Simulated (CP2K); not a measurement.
# MnPt3 (Pm-3m) in CP2K: a series of runs

One crystal, MnPt3, is run at these levels: PBEsol, LDA; tasks: band structure.

All numbers are computed with CP2K 2026.2; they aren't measurements. Logs are shortened: lines on timing, memory, paths and dates and some standing lists are left out, and cuts for length are marked.

**1. Starting point**

The structure is cubic, space group Pm-3m (No. 221). Conventional cell: a = 3.900 Å, b = 3.900 Å, c = 3.900 Å, α = 90.00°, β = 90.00°, γ = 90.00°. Around Pt (site symmetry 4/mmm) lie 8 Pt at 2.76 Å and 4 Mn at 2.76 Å. Around Mn (site symmetry m-3m) lie 12 Pt at 2.76 Å.

**2. Band structure, PBEsol, collinear spin, ferromagnetic start**

File mnpt3_bands.inp:

```
&GLOBAL
  PROJECT mnpt3_bands
  RUN_TYPE ENERGY_FORCE
  PRINT_LEVEL LOW
&END GLOBAL
&FORCE_EVAL
  METHOD QS
  STRESS_TENSOR ANALYTICAL
  &DFT
    BASIS_SET_FILE_NAME BASIS_MOLOPT_UCL
    POTENTIAL_FILE_NAME GTH_POTENTIALS
    UKS T
    MULTIPLICITY 6
    &MGRID
      CUTOFF 500
      REL_CUTOFF 60
      NGRIDS 4
    &END MGRID
    &QS
      METHOD GPW
      EPS_DEFAULT 1.0E-9
    &END QS
    &KPOINTS
      SCHEME MONKHORST-PACK 7 7 7
      GAMMA_CENTERED T
      SYMMETRY T
      SYMMETRY_BACKEND SPGLIB
    &END KPOINTS
    &SCF
      SCF_GUESS ATOMIC
      EPS_SCF 1.0E-6
      MAX_SCF 150
      ADDED_MOS 26 31
      CHOLESKY OFF
      EPS_EIGVAL 1.0E-7
      &DIAGONALIZATION ON
        ALGORITHM STANDARD
      &END DIAGONALIZATION
      &MIXING ON
        METHOD PULAY_MIXING
        ALPHA 0.4
        BETA 1.5
        NBUFFER 6
      &END MIXING
      &SMEAR ON
        METHOD FERMI_DIRAC
        ELECTRONIC_TEMPERATURE [K] 580.226
      &END SMEAR
    &END SCF
    &XC
      &XC_FUNCTIONAL
        &PBE
          PARAMETRIZATION PBESOL
        &END PBE
      &END XC_FUNCTIONAL
    &END XC
    &PRINT
      &KPOINTS ON
      &END KPOINTS
      &MULLIKEN ON
      &END MULLIKEN
      &MO ON
        ENERGIES T
        OCCUPATION_NUMBERS T
        &EACH
          QS_SCF 0
        &END EACH
        ADD_LAST NUMERIC
      &END MO
      &BAND_STRUCTURE
        FILE_NAME bands.bs
        ADDED_MOS 2
        &KPOINT_SET
          UNITS B_VECTOR
          NPOINTS 6
          SPECIAL_POINT GAMMA 0.00000000 0.00000000 0.00000000
          SPECIAL_POINT X 0.00000000 0.50000000 0.00000000
          SPECIAL_POINT M 0.50000000 0.50000000 0.00000000
          SPECIAL_POINT GAMMA 0.00000000 0.00000000 0.00000000
          SPECIAL_POINT R 0.50000000 0.50000000 0.50000000
          SPECIAL_POINT X 0.00000000 0.50000000 0.00000000
        &END KPOINT_SET
        &KPOINT_SET
          UNITS B_VECTOR
          NPOINTS 6
          SPECIAL_POINT M 0.50000000 0.50000000 0.00000000
          SPECIAL_POINT R 0.50000000 0.50000000 0.50000000
        &END KPOINT_SET
      &END BAND_STRUCTURE
    &END PRINT
  &END DFT
  &SUBSYS
    &CELL
      ABC 3.9000000000 3.9000000000 3.9000000000
      ALPHA_BETA_GAMMA 90.0000000000 90.0000000000 90.0000000000
      PERIODIC XYZ
    &END CELL
    &COORD
      SCALED
      Pt  0.5000000000 0.5000000000 0.0000000000
      Pt  0.5000000000 0.0000000000 0.5000000000
      Pt  0.0000000000 0.5000000000 0.5000000000
      Mn  0.0000000000 0.0000000000 0.0000000000
    &END COORD
    &KIND Pt
      BASIS_SET TZVP-MOLOPT-SR-GTH-q18
      POTENTIAL GTH-PBE-q18
    &END KIND
    &KIND Mn
      BASIS_SET TZVP-MOLOPT-SR-GTH-q15
      POTENTIAL GTH-PBE-q15
      MAGNETIZATION 4.0
    &END KIND
    &PRINT
      &ATOMIC_COORDINATES ON
      &END ATOMIC_COORDINATES
      &CELL ON
      &END CELL
    &END PRINT
  &END SUBSYS
  &PRINT
    &FORCES ON
    &END FORCES
    &STRESS_TENSOR ON
    &END STRESS_TENSOR
  &END PRINT
&END FORCE_EVAL
```

Potentials or basis: GTH_POTENTIALS Pt GTH-PBE-q18, Mn GTH-PBE-q15; TZVP-MOLOPT-SR-GTH basis.

Run with:

```sh
$ OMP_NUM_THREADS=1 mpirun -n 3 cp2k.psmp -i mnpt3_bands.inp -o mnpt3_bands.out
```

mnpt3_bands.out:

```text

 CP2K| version string:                                       CP2K version 2026.2
 CP2K| Input file name                                           mnpt3_bands.inp

 GLOBAL| Force Environment number                                              1
 GLOBAL| Basis set file name                                    BASIS_MOLOPT_UCL
 GLOBAL| Potential file name                                      GTH_POTENTIALS
 GLOBAL| MM Potential file name                                     MM_POTENTIAL
 GLOBAL| Coordinate file name                                      __STD_INPUT__
 GLOBAL| Method name                                                        CP2K
 GLOBAL| Project name                                                mnpt3_bands
 GLOBAL| Run type                                                   ENERGY_FORCE
 GLOBAL| FFT library                                                       FFTW3
 GLOBAL| Diagonalization library                                       ScaLAPACK
 GLOBAL| Cholesky decomposition library                                ScaLAPACK
 GLOBAL| DGEMM library                                                      BLAS
 GLOBAL| Direct generalized diagonalization requested                          F
 GLOBAL| Matrix multiplication library                                 ScaLAPACK
 GLOBAL| Global print level                                                  LOW
 GLOBAL| Total number of message passing processes                             3
 GLOBAL| Number of threads for this process                                    1
 GLOBAL| CPU model name            Intel(R) Xeon(R) Platinum 8375C CPU @ 2.90GHz

 CELL| Volume [angstrom^3]:                                            59.319000
 CELL| Vector a [angstrom]:       3.900     0.000     0.000   |a| =     3.900000
 CELL| Vector b [angstrom]:       0.000     3.900     0.000   |b| =     3.900000
 CELL| Vector c [angstrom]:       0.000     0.000     3.900   |c| =     3.900000
 CELL| Angle (b,c), alpha [degree]:                                    90.000000
 CELL| Angle (a,c), beta  [degree]:                                    90.000000
 CELL| Angle (a,b), gamma [degree]:                                    90.000000
 CELL| Numerically orthorhombic:                                             YES
 CELL| Periodicity                                                           XYZ

 CELL_REF| Volume [angstrom^3]:                                        59.319000
 CELL_REF| Vector a [angstrom     3.900     0.000     0.000   |a| =     3.900000
 CELL_REF| Vector b [angstrom     0.000     3.900     0.000   |b| =     3.900000
 CELL_REF| Vector c [angstrom     0.000     0.000     3.900   |c| =     3.900000
 CELL_REF| Angle (b,c), alpha [degree]:                                90.000000
 CELL_REF| Angle (a,c), beta  [degree]:                                90.000000
 CELL_REF| Angle (a,b), gamma [degree]:                                90.000000
 CELL_REF| Numerically orthorhombic:                                         YES
 CELL_REF| Periodicity                                                       XYZ

[... 8 lines left out ...]
 TOTAL NUMBERS AND MAXIMUM NUMBERS

  Total number of            - Atomic kinds:                                   2
                             - Atoms:                                          4
                             - Shell sets:                                     4
                             - Shells:                                        44
                             - Primitive Cartesian functions:                 24
                             - Cartesian basis functions:                    164
                             - Spherical basis functions:                    140

  Maximum angular momentum of- Orbital basis functions:                        3
                             - Local part of the GTH pseudopotential:          2
                             - Non-local part of the GTH pseudopotential:      5

 MODULE QUICKSTEP: ATOMIC COORDINATES IN ANGSTROM

   Atom Kind Element         X             Y             Z       Z(eff)     Mass
      1    1 Pt   78      1.950000      1.950000      0.000000  18.0000 195.0840
      2    1 Pt   78      1.950000      0.000000      1.950000  18.0000 195.0840
      3    1 Pt   78      0.000000      1.950000      1.950000  18.0000 195.0840
      4    2 Mn   25      0.000000      0.000000      0.000000  15.0000  54.9380

 SCF PARAMETERS         Density guess:                                    ATOMIC
                        --------------------------------------------------------
                        max_scf:                                             150
                        max_scf_history:                                       0
                        max_diis:                                              4
[... 52 lines left out ...]
 *******************************************************************************

 Extrapolation method: initial_guess

 Spin 1

 Number of electrons:                                                         37
 Number of occupied orbitals:                                                 37
 Number of molecular orbitals:                                                63

 Spin 2

 Number of electrons:                                                         32
 Number of occupied orbitals:                                                 32
 Number of molecular orbitals:                                                63

 Number of orbital functions:                                                140
 Number of independent orbital functions:                                    140

 SCF WAVEFUNCTION OPTIMIZATION

  Step     Update method      Time    Convergence         Total energy    Change
  ------------------------------------------------------------------------------
     1 NoMix/Diag. 0.40E+00    3.4     1.24349439      -465.3014936354 -4.65E+02
     2 Pulay/Diag. 0.40E+00    3.4     0.05710886      -468.1885298426 -2.89E+00
     3 Pulay/Diag. 0.40E+00    3.3     0.05423963      -465.7040550888  2.48E+00
     4 Pulay/Diag. 0.40E+00    3.2     0.04749482      -462.8548073656  2.85E+00
     5 Pulay/Diag. 0.40E+00    3.3     0.00263508      -464.3069181094 -1.45E+00
     6 Pulay/Diag. 0.40E+00    3.2     0.00157694      -464.2489748293  5.79E-02
     7 Pulay/Diag. 0.40E+00    3.5     0.00049121      -464.2560490923 -7.07E-03
     8 Pulay/Diag. 0.40E+00    3.3     0.00037029      -464.2615390257 -5.49E-03
     9 Pulay/Diag. 0.40E+00    3.4     0.00020069      -464.2610235458  5.15E-04
    10 Pulay/Diag. 0.40E+00    3.4     0.00018090      -464.2611030734 -7.95E-05
    11 Pulay/Diag. 0.40E+00    3.5     0.00014208      -464.2611636033 -6.05E-05
    12 Pulay/Diag. 0.40E+00    3.7     0.00002715      -464.2611757232 -1.21E-05
    13 Pulay/Diag. 0.40E+00    3.7     0.00001716      -464.2614926205 -3.17E-04
    14 Pulay/Diag. 0.40E+00    3.5     0.00000678      -464.2612888062  2.04E-04
    15 Pulay/Diag. 0.40E+00    4.0     0.00000257      -464.2612229686  6.58E-05
    16 Pulay/Diag. 0.40E+00    4.5     0.00000125      -464.2612615728 -3.86E-05
    17 Pulay/Diag. 0.40E+00    3.9     0.00000033      -464.2612727848 -1.12E-05

  *** SCF run converged in    17 steps ***

  Electronic density on regular grids:        -68.9999999896        0.0000000104
  Core density on regular grids:               68.9999999639       -0.0000000361
  Total charge density on r-space grids:       -0.0000000257
  Total charge density g-space grids:          -0.0000000257

  Overlap energy of the core charge distribution:               0.00000000012739
  Self energy of the core charge distribution:               -722.28632493204282
  Core Hamiltonian energy:                                    169.60377060882325
  Hartree energy:                                             134.73285050615064
  Exchange-correlation energy:                                -46.31075992645550
  Electronic entropic energy:                                  -0.00080903930716
  Fermi energy:                                                 0.55097180911550

  Total energy:                                              -464.26127278477657
  Total energy (extrapolated to T->0):                       -464.26086826512301

 MO| ALPHA EIGENVALUES AND OCCUPATION NUMBERS FOR K POINT 1
 MO|
 MO|  Index      Eigenvalue [a.u.]        Eigenvalue [eV]             Occupation
 MO|      1              -3.054181             -83.108494               1.000000
 MO|      2              -3.054109             -83.106523               1.000000
 MO|      3              -3.054109             -83.106523               1.000000
 MO|      4              -2.527980             -68.789830               1.000000
 MO|      5              -1.408801             -38.335431               1.000000
 MO|      6              -1.401459             -38.135650               1.000000
[... 952 lines left out ...]
 MO|     62               1.651592              44.942107               0.000000
 MO|     63               1.699016              46.232575               0.000000
 MO| Sum:                                                              33.000000
 MO| E(Fermi):            0.550972 a.u.         14.992705 eV

 [... the levels of further k-points ...]

  Integrated spin density:                                          4.2480156681
  Integrated absolute spin density:                                 4.4844057112

 !-----------------------------------------------------------------------------!
                     Mulliken Population Analysis

 #  Atom  Element  Kind  Atomic population (alpha,beta) Net charge  Spin moment
       1     Pt       1         9.061125     9.010667    -0.071791     0.050458
       2     Pt       1         9.061130     9.010674    -0.071804     0.050457
       3     Pt       1         9.061124     9.010665    -0.071789     0.050459
       4     Mn       2         9.440628     5.343987     0.215385     4.096641
 # Total charge and spin       36.624008    32.375992     0.000000     4.248016

 !-----------------------------------------------------------------------------!

 KPOINTS| Band Structure Calculation
 KPOINTS| Number of k-point sets                                               2
 KPOINTS| Number of added MOs/bands                                            2
 KPOINTS| Number of k-points in set    1                                      31
 KPOINTS| In units of b-vector [2pi/Bohr]
 KPOINTS| Special point     1       GAMMA     0.000000     0.000000     0.000000
 KPOINTS| Special point     2           X     0.000000     0.500000     0.000000
 KPOINTS| Special point     3           M     0.500000     0.500000     0.000000
 KPOINTS| Special point     4       GAMMA     0.000000     0.000000     0.000000
 KPOINTS| Special point     5           R     0.500000     0.500000     0.500000
 KPOINTS| Special point     6           X     0.000000     0.500000     0.000000
 KPOINTS| Number of k-points in set    2                                       7
 KPOINTS| In units of b-vector [2pi/Bohr]
 KPOINTS| Special point     1           M     0.500000     0.500000     0.000000
 KPOINTS| Special point     2           R     0.500000     0.500000     0.500000

 ENERGY| Total FORCE_EVAL ( QS ) energy [hartree]           -464.261272881777529

 FORCES| Atomic forces [hartree/bohr]
 FORCES|   Atom     x               y               z               |f|
 FORCES|      1 -3.35372431E-09 -3.34741766E-09  3.36967330E-09   5.81441053E-09
 FORCES|      2 -3.33895869E-09  3.36603955E-09 -3.34419700E-09   5.80194114E-09
 FORCES|      3  3.36753154E-09 -3.34944245E-09 -3.34361024E-09   5.80850780E-09
 FORCES|      4  2.23340046E-08  2.23394504E-08  2.23273717E-08   3.86829463E-08
 FORCES| Sum     1.90088532E-08  1.90086299E-08  1.90092378E-08
 FORCES| Total atomic force                                       3.29243926E-08

 STRESS| Analytical stress tensor [bar]
 STRESS|                        x                   y                   z
 STRESS|      x       -4.17256768589E+04   4.52007620278E-03   4.51715282128E-03
 STRESS|      y        4.52007620278E-03  -4.17256776442E+04   4.51748283392E-03
 STRESS|      z        4.51715282128E-03   4.51748283392E-03  -4.17256754529E+04
 STRESS| 1/3 Trace                                            -4.17256766520E+04
 STRESS| Determinant                                          -7.26457421145E+13

 STRESS| Eigenvectors and eigenvalues of the analytical stress tensor [bar]
 STRESS|                        1                   2                   3
 STRESS| Eigenvalues  -4.17256818289E+04  -4.17256805732E+04  -4.17256675539E+04
 STRESS|      x          -0.591625041041     -0.575265924666      0.564844161456
 STRESS|      y           0.793428018344     -0.291175867591      0.534498450736
 STRESS|      z          -0.143009756730      0.764385851550      0.628699037242
```

Run time: 73 s. Hardware: 3 MPI ranks of Intel Xeon Platinum 8375C at 2.90GHz (Ice Lake), shared host.

Results:

| Property | Result |
| --- | --- |
| Free energy | -12633.1917 eV |
| Pressure | -4.2 GPa |
| Net moment | 4.25 μB per cell |
| Absolute moment | 4.48 μB per cell |
| Site moments | Pt +0.05; Mn +4.10 μB |
| Mulliken charges | Pt -0.07; Mn +0.22 e |

Caveat: Mulliken charges move with the basis; the potentials were made for another functional, which shifts forces and pressure; the basis of atomic orbitals isn't converged, which shifts pressures, moduli and gaps. Spin-orbit coupling is left out, which matters for the levels of Pt.

(Continued in part 2 of 2.)
